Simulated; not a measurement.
**Al$_{3}$Cu$_{2}$ (P-3m1), one atom moved along a line**

Level of theory: DFT PBEsol, scalar-relativistic, plane waves, PAW. Settings: plane waves to 420 eV, k-mesh 12×12×10 (Γ-centred), Gaussian smearing 0.15 eV. No spin polarisation. Energies are free energies at this smearing, counted from the undisturbed cell; pressure is positive in compression.

Reference structure (relaxed at this level; it needn't be the usual structure):

```
Al Cu
1.0
     4.09859    0.00000    0.00000
    -2.04929    3.54948    0.00000
     0.00000    0.00000    4.98210
Al Cu
3 2
Direct
  0.00000 0.00000 0.00000
  0.33333 0.66667 0.35151
  0.66667 0.33333 0.64849
  0.33333 0.66667 0.84229
  0.66667 0.33333 0.15771
```

Atom 2 (Al) is moved by x along the Cartesian unit vector (0.000, 1.000, 0.000); the cell and all other atoms stay fixed. The cell is metallic on the mesh throughout.

Q: Over the sampled range (-0.1000 to 0.1000), is the undisturbed cell the lowest point?

A: Yes, every other sampled point lies higher.

Q: Which end lies higher in energy, -0.1000 or +0.1000?

A: +0.1000: 25.8 against 22.4.

The scan:

```
  x (Å)  ΔE (meV/cell)
-0.1000           22.4
-0.0800           14.5
-0.0600            8.3
-0.0200            0.9
 0.0000            0.0
 0.0400            4.0
 0.0600            9.0
 0.0800           16.3
 0.1000           25.8
```

Cost: 9 of the runs behind this (PBEsol single point; inputs of 5 atoms) needed 7.8 to 30 s of wall time each (median 28 s), on one thread of AMD EPYC 9R45 (Zen 5). Launch command: `dft run input.yaml --threads 1 --pin off --max-ram 2560MiB --backend cpu --events-out ev --progress --plain --runs-dir out`. The hosts were shared with other jobs. The program was a development build.
